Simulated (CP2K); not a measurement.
# LiO in CP2K: convergence with k mesh

Crystal: LiO.

```
O Li
1.0
     2.53812    0.00000    0.00000
     0.00000    2.53812    0.00000
     0.00000    0.00000    2.53812
O Li
1 1
Direct
  0.02673 0.97889 0.97601
  0.46491 0.48406 0.49036
```

The cell comes from a database or a generator and needn't be the stable form of this composition.

The cell isn't the ideal one: atoms moved at random, drawn with an rms of 0.1 Å.

| Item | Value |
| --- | --- |
| Program | CP2K 2026.2 |
| Task | single point |
| Functional | BLYP |
| Potentials or basis | all electrons (GAPW); pob-DZVP-rev2 basis |
| Density cutoff | 6803 eV |
| k mesh | 3 × 3 × 3 |
| Occupations | fermi-dirac, width 0.05 eV |
| Spin | no spin polarisation |

These are the settings of the first run; the series varies k mesh, with any setting tied to it.

Hardware: 1 thread of Arm Neoverse V2, on a shared host.

Q: The values tried are 3 × 3 × 3, 4 × 4 × 4, 5 × 5 × 5, 6 × 6 × 6, 7 × 7 × 7, 9 × 9 × 9, 10 × 10 × 10, 13 × 13 × 13, loosest first. From which on does the largest force stay within 0.005 eV/Å of the tightest run that finished?

A: From 7 × 7 × 7 on.

```tsv
k mesh	energy less the tightest run, at zero smearing (meV/atom)	pressure (GPa)	largest force (eV/Å)	SCF cycles	CPU time (s)	peak memory (GiB)
3 × 3 × 3	-87.11	-2.96	0.201	18	3.6	0.18
4 × 4 × 4	-80.17	-2.83	0.205	17	3.9	0.18
5 × 5 × 5	-52.94	-2.09	0.198	15	4.3	0.18
6 × 6 × 6	-18.25	-1.15	0.193	15	5	0.18
7 × 7 × 7	0.83	-0.69	0.198	17	6.9	0.18
9 × 9 × 9	3.60	-0.65	0.202	17	11	0.19
10 × 10 × 10	1.61	-0.70	0.202	17	14	0.19
13 × 13 × 13	0.00	-0.76	0.200	17	27	0.21
```

Against the tightest run, the pressure stays within 0.1 GPa from 10 × 10 × 10 on. Not settled before the last step: the energy (to 1 meV/atom). Meshes of other sizes hit other points, so gaps and Fermi surfaces needn't settle smoothly. The tightest run that finished is the yardstick and may itself not be fully converged.

Caveat, for the tightest run too: the basis of atomic orbitals isn't converged, which shifts pressures, moduli and gaps; an odd number of electrons without spin polarisation forces a metal; a magnetic or distorted state may lie lower.
